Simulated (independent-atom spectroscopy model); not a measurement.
Simulated primary fluorescence of a thick homogeneous sample (Sherman equation, xraylib cascade cross sections); no secondary enhancement or detector response. Only a fixed set of main lines is modelled (Kα, Kβ; from Sc Lℓ, Lη, Lα, Lβ1-4,6,15, Lγ1-3; from Gd Mα and Mβ, which are rough), and Siegbahn partners within 80 eV are merged at their weighted mean. Lines under 1 keV or 0.3 % are left out. Conditions: 8.048 keV photons, incidence 45°, take-off 45° from the surface.

**Question.** Which composition gives this spectrum?

```csv
energy (keV),relative intensity
1.282,0.39
1.740,0.45
3.795,3.1
4.142,1.4
4.285,100.0
4.620,61.3
4.690,21.5
4.781,1.0
4.935,18.8
5.281,7.5
5.549,3.4
```

A. Cs₂SiAs₂
B. Cs₂Si₂As
C. Cs₂Si₂As₃
D. Cs₂Si₃As₂

**Answer.** A. Assignments: 1.282 As Lα1,2, 1.740 Si Kα1,2, 3.795 Cs Lℓ, 4.142 Cs Lη, 4.285 Cs Lα1,2, 4.620 Cs Lβ1, 4.690 Cs Lβ3,4, 4.781 Cs Lβ6, 4.935 Cs Lβ2,15, 5.281 Cs Lγ1, 5.549 Cs Lγ2,3. In a thick sample the intensity ratios also depend on absorption in the matrix, so the composition follows only by matching a full calculation.
